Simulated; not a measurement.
**In₂Pt under pressure: fit and missing row**

In₂Pt, Fm-3m, a = 6.404 Å. The structure is a COD entry; whether it is the stable form wasn't checked. The program: r2SCAN, PAW, 500 eV, Γ-centred 12×12×12 mesh on 3 atoms, Gaussian smearing 0.10 eV; no spin polarisation. Cell and atoms are relaxed at each pressure, and no other structure is tried, so the rows at high pressure may lie past a change of phase.

| V (Å³/atom) | P (GPa) |
| --- | --- |
| ? | 60.01 |
| 18.340 | 29.97 |
| 19.688 | 14.99 |
| 20.551 | 8.00 |
| 21.327 | 3.00 |
| 21.890 | 0.00 |
| 22.561 | -3.00 |

**Question.** Take V0 = 21.890 Å³/atom, fit the third-order Birch–Murnaghan form to the other rows, and predict the missing volume.

**Answer.** With the Eulerian strain f = ½[(V0/V)^(2/3) − 1] and y = P/[3f(1 + 2f)^(5/2)], the form is the line y = B0 + 1.5 B0 (B0′ − 4) f. Rows (f, y): 0.06260, 118.8; 0.03662, 114.3; 0.02149, 111.7; 0.00876, 109.3; -0.00996, 105.6. Means f = 0.02390, y = 111.94; Σ(Δf)² = 0.003041, ΣΔfΔy = 0.5507; the slope is their ratio. y = 107.6 + 181.1 f GPa, so B0 = 107.6 GPa and B0′ = 4 + 2 × (181.1)/(3 × 107.6) = 5.12. P = 60.01 GPa is met at f = 0.10056 (y = 125.81), so V = V0 (1 + 2f)^(−3/2) = 16.629 Å³/atom. The run gave 16.603 Å³/atom, so the fit is 0.026 Å³/atom too high, 0.44 % of the span of the series, against an rms of 0.002 Å³/atom on the fitted rows. The row lies outside the fitted range. The points of y bend away from a line: a fourth-order term fitted to them gives P = 60.01 GPa at this row's volume (the line 60.60, the run 60.01).

Spin–orbit coupling is left out, which can shift energies with elements as heavy as these.

Run times: 7 of the runs behind this (inputs of 3 atoms) took 69 to 90 s of wall time each (median 76 s), on one thread of Arm Neoverse V1 (where recorded). Of these: r2SCAN cell relaxation, 90 s. Launch command of the longest: `dft run input.yaml --threads 1 --pin off --max-ram 2560MiB --backend cpu --events-out ev --progress --plain --runs-dir out`. Some hosts were shared, and the program was a development build.
